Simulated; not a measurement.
## Does relaxation matter for the field gradients of CdO with Pb replacing Cd?

Start: a supercell of CdO (rock salt type, Fm-3m) built from an entry of the Crystallography Open Database (COD), with all atoms left at the host's positions.

Space group Fm-3m (No. 225); a = 14.0970 Å.

| site | Wyckoff | site symmetry | x | y | z |
| --- | --- | --- | --- | --- | --- |
| Pb | 4a | m-3m | 0.0000 | 0.0000 | 0.0000 |
| Cd2 | 48h | m.m2 | 0.1667 | 0.1667 | 0.0000 |
| Cd5 | 32f | .3m | 0.3333 | 0.1667 | 0.1667 |
| Cd15 | 24e | 4m.m | 0.5000 | 0.5000 | 0.3333 |
| O28 | 32f | .3m | 0.1667 | 0.1667 | 0.1667 |
| O30 | 24e | 4m.m | 0.5000 | 0.5000 | 0.1667 |
| O32 | 48i | m.m2 | 0.5000 | 0.3333 | 0.3333 |
| O41 | 4b | m-3m | 0.5000 | 0.5000 | 0.5000 |

One atom of each set is listed; the run and its k-mesh use a cell of 54 atoms with edges of 9.97, 9.97, 9.97 Å.

Computed with an electronic-structure code: DFT, PBE, plane waves and PAW, scalar-relativistic, 420 eV cutoff, Γ-centred 3×3×3 k-points, Fermi–Dirac smearing 0.01 eV.

The largest force at the start is 0.42 eV/Å. Relaxing the ions at fixed cell moves them by 0.055 Å at most (atom 30, O) and 0.024 Å rms.

```
site  moved (Å)              first shell before                    first shell after  V_zz before (10²¹ V/m²)  η before
  Pb      0.000                   6 O at 2.35 Å                        6 O at 2.40 Å                     0.00         –
 Cd2      0.031                   6 O at 2.35 Å                   6 O at 2.33–2.37 Å                    -0.68      0.11
 Cd5      0.001                   6 O at 2.35 Å                        6 O at 2.35 Å                    0.029      0.00
Cd15      0.016                   6 O at 2.35 Å                   6 O at 2.31–2.35 Å                     0.69      0.00
 O28      0.007                  6 Cd at 2.35 Å                       6 Cd at 2.35 Å                     0.15      0.00
 O30      0.055  5 Cd at 2.35 Å, 1 Pb at 2.35 Å  5 Cd at 2.31–2.37 Å, 1 Pb at 2.40 Å                     0.45      0.00
 O32      0.001                  6 Cd at 2.35 Å                  6 Cd at 2.33–2.35 Å                     0.11      0.46
```

(1) What are V_zz and η after the relaxation?

Answers

(1) 

```
site  V_zz after  η after  change of V_zz
  Pb        0.00        –            0.00
 Cd2        0.79     0.23               –
 Cd5       0.049     0.00           +0.02
Cd15       -0.82     0.00           -1.51
 O28      -0.024     0.00           -0.17
 O30        0.22     0.00           -0.23
 O32       -0.48     0.85               –
```

The largest change of V_zz along a kept axis is on Cd15, from 0.69 to -0.82. V_zz changes sign on Cd15 (same axis), O28 (same axis). On Cd2, O32 the largest principal value lies along another axis in the second run, so the two V_zz can't be compared directly. Other sites without a gradient aren't listed.

The defect repeats with the cell of 54 atoms, so it feels its images: sites between two images don't show the values beside a lone defect, and zeros or small values of η there can come from the images' arrangement. Without spin–orbit coupling the gradients at and beside Pb can be off by some per cent, at some sites by more. The cell keeps the host's lattice, where the PBE pressure is 8 GPa.
Before: With a gap of 0.5 eV on this mesh, small gradients can still move by 0.1 × 10²¹ V/m² or more as the k-mesh gets denser. The neighbours have not yet relaxed around the defect (largest force 0.42 eV/Å), so a real crystal will differ.
After: The relaxation keeps the site symmetry m-3m of the start, so the impurity can't leave its site; a start off the site could end lower. With a gap of 0.4 eV on this mesh, small gradients can still move by 0.1 × 10²¹ V/m² or more as the k-mesh gets denser.

Time and hardware: of two timed runs behind this (inputs of 54 atoms), the shorter needed 53 s of wall time and the longer 2.5 min, on 4 threads of Intel Xeon Platinum 8175M (Skylake/Cascade Lake). Launch command: `dft run input.yaml --threads 4 --pin off --max-ram 8192MiB --backend cpu --events-out ev --progress --plain --runs-dir out`. The machines were shared with other jobs. The program was a development build.
